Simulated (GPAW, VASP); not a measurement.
This is a calculation of Al3Au for GPAW 26.7.0 (ASE script). Atoms were shifted at random by some hundredths of an Å from the given cell, which wasn't relaxed again for these runs. The cell comes from a database or a generator and needn't be the stable form of this composition.

The input run.py:

```python
from ase.dft.bandgap import bandgap
from ase.io import read, write
from ase.units import GPa
from gpaw import GPAW, PW

atoms = read('Al3Au.xyz')

calc = GPAW(mode=PW(600),
            xc='PBE',
            kpts={'size': (9, 9, 9), 'gamma': True},
            occupations={'name': 'fermi-dirac', 'width': 0.05},
            nbands=22,
            convergence={'density': 1e-05, 'energy': 1e-05},
            maxiter=150,
            txt='gpaw.txt')
atoms.calc = calc
energy = atoms.get_potential_energy()
forces = atoms.get_forces()
stress = atoms.get_stress()
calc.write('gs.gpw')
write('result.traj', atoms)
print(f'Energy: {energy:.6f} eV')
print('Forces (eV/A):')
print(forces.round(4))
print('Stress (GPa):', (stress / GPa).round(3))
print('Fermi level:', round(calc.get_fermi_level(), 4), 'eV')
print(f'Gap: {bandgap(calc)[0]:.4f} eV, direct: {bandgap(calc, direct=True)[0]:.4f} eV')
```

The input Al3Au.xyz:

```xyz
4
Lattice="-2.0253330000 2.0253330000 4.0566000000 2.0253330000 -2.0253330000 4.0566000000 2.0253330000 2.0253330000 -4.0566000000" Properties=species:S:1:pos:R:3 pbc="T T T"
Au    -0.0197733261      0.0284458020      0.0004502826
Al    -0.0033417994      0.0023250823      4.1249455968
Al     2.0287011288     -0.0261045170      2.1017771958
Al    -0.0197064901      1.9908820857      2.0023134204
```

Potentials or basis: GPAW PAW data sets (gpaw-data 1.2.1), pw.

Launch:

```console
$ OMP_NUM_THREADS=1 python run.py
```

What does the same run look like in VASP 6.6.1? Potentials or basis there: PBE PAW files Al, Au, 520 eV.

As run (cutoffs and basis follow the program's own potentials, and thresholds, step limits or extra output files can differ):

INCAR

```
  PREC = Accurate
  ENCUT = 520
  EDIFF = 1E-7
  ISMEAR = -1
  SIGMA = 0.05
  LREAL = False
  LASPH = True
  NELM = 60
  ALGO = Normal
  ISIF = 2
  LWAVE = False
  LCHARG = False
  GGA = PE
  NBANDS = 18
```

KPOINTS

```
regular mesh
0
Gamma
  9 9 9
```

The input POSCAR:

```
Al3Au
1.0
   -2.0253330000      2.0253330000      4.0566000000
    2.0253330000     -2.0253330000      4.0566000000
    2.0253330000      2.0253330000     -4.0566000000
Au Al
1 3
Direct
    0.0070780000     -0.0048260000      0.0021410000
    0.5089980000      0.5075990000     -0.0002510000
    0.2526120000      0.7598880000      0.4943870000
    0.7382920000      0.2419320000      0.4866300000
```

Potentials or basis: VASP PAW PBE potentials, release 64 (Au, Al).

The run is started by

```sh
$ cat potpaw_PBE.64/Au/POTCAR potpaw_PBE.64/Al/POTCAR > POTCAR
$ mpirun -np 1 vasp_std > vasp.out
```

Both were run:

|  | GPAW | VASP |
| --- | --- | --- |
| Pressure | 1.0 GPa | 0.5 GPa |
| Largest force | 0.288 eV/Å | 0.283 eV/Å |

Pressure is positive in compression.

Wall times: PBE single point in GPAW, 4 min on one thread of Intel Xeon Platinum 8581C (Emerald Rapids). The hosts were shared, so the times are rough.
